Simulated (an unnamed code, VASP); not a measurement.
# One calculation of ZnS, two programs

Contents of INCAR:

```
ALGO     = Normal         # electronic algorithm
EDIFF    = 1E-6           # SCF threshold, eV
EDIFFG   = -0.002         # ionic threshold
ENCUT    = 600            # plane-wave cutoff, eV
GGA      = CA             # functional
IBRION   = 2              # ionic algorithm
ISIF     = 3              # what is computed and relaxed
ISMEAR   = 0              # smearing method
LASPH    = True           # aspherical terms in the spheres
LCHARG   = False          # write CHGCAR
LREAL    = False          # projectors in reciprocal space
LWAVE    = False          # write WAVECAR
NELM     = 80             # most SCF steps
NSW      = 100            # ionic steps
PREC     = Accurate       # precision mode
SIGMA    = 0.02           # smearing width, eV
```

File KPOINTS:

```
k-points
0
Gamma
  8 8 8
```

File POSCAR:

```
ZnS
1.0
    0.0000000000      2.6936828800      2.6936828800
    2.6936828800      0.0000000000      2.6936828800
    2.6936828800      2.6936828800      0.0000000000
Zn S
1 1
Direct
    0.0000000000      0.0000000000      0.0000000000
    0.7500000000      0.7500000000      0.7500000000
```

Input for the unnamed code:

```yaml
crystal:
  lattice:
    - [0.0, 2.69368288, 2.69368288]
    - [2.69368288, 0.0, 2.69368288]
    - [2.69368288, 2.69368288, 0.0]
  atoms:
    - { symbol: Zn, position: [0.0, 0.0, 0.0] }
    - { symbol: S, position: [0.75, 0.75, 0.75] }
basis:
  ecutwfc: 420
kpoints:
  mp_grid: { grid: [8, 8, 8] }
hamiltonian:
  xc: lda
  pseudopotentials: { kind: paw, paw: { folder: soft_1 } }
scf:
  occupations: { method: gaussian, width: 0.02 }
output:
  forces: true
  stress: true
  eigenvalues: true
  write_density: true
  write_potential: true
  elf: true
  volumetric_format: npy
relax:
  adjacent_minimum: "off"
  f_tol: 0.002
  max_steps: 80
  cell: { stress_tol: 0.02 }
```

The cell is a database's computed one.

Alike in both runs: task relaxation of cell and atoms; functional LDA; k mesh 8 × 8 × 8; occupations gaussian, width 0.02 eV; no spin polarisation.

```csv
,VASP,unnamed code
version,VASP 6.6.1,unnamed code
potentials or method,"VASP PAW LDA potentials, release 64 (Zn, S)","scalar-relativistic, plane waves, PAW"
plane-wave cutoff (eV),600,420
valence electrons in the cell,18,18
```

|  | VASP | unnamed code | unnamed code less VASP |
| --- | --- | --- | --- |
| gap on the k mesh at the Fermi level, each at its own relaxed structure (eV) | 2.15 | 2.12 | -0.029 |
| relaxed volume (Å³/atom) | 18.63 | 18.58 | -0.050 |
| relaxed cell length with the largest relative difference (Å) | 3.749 | 3.745 | -0.0034 |
| energy change over the relaxation (meV/atom) | -11 | -12 | -1.4 |

The unnamed code warned: «pseudo_functional_mismatch».

As with any semilocal functional, this LDA gap is likely too small.

How long it took:

|  | unnamed code | VASP |
| --- | --- | --- |
| wall time | 3.5 s | not given |
| run on | 4 threads | 1 core |
| processor | Arm Neoverse V1 | Intel Xeon 6975P-C (Granite Rapids) |
| launch command | `dft run input.yaml --threads 4 --pin off --max-ram 10240MiB --backend cpu --events-out ev --progress --plain --runs-dir out` | `mpirun -np 1 vasp_std > vasp.out` |

Each run was timed once on a shared host, so it is rough. The unnamed code's time covers its whole relaxation, of 5 steps. The unnamed code was a development build. These times show the scale of the cost.
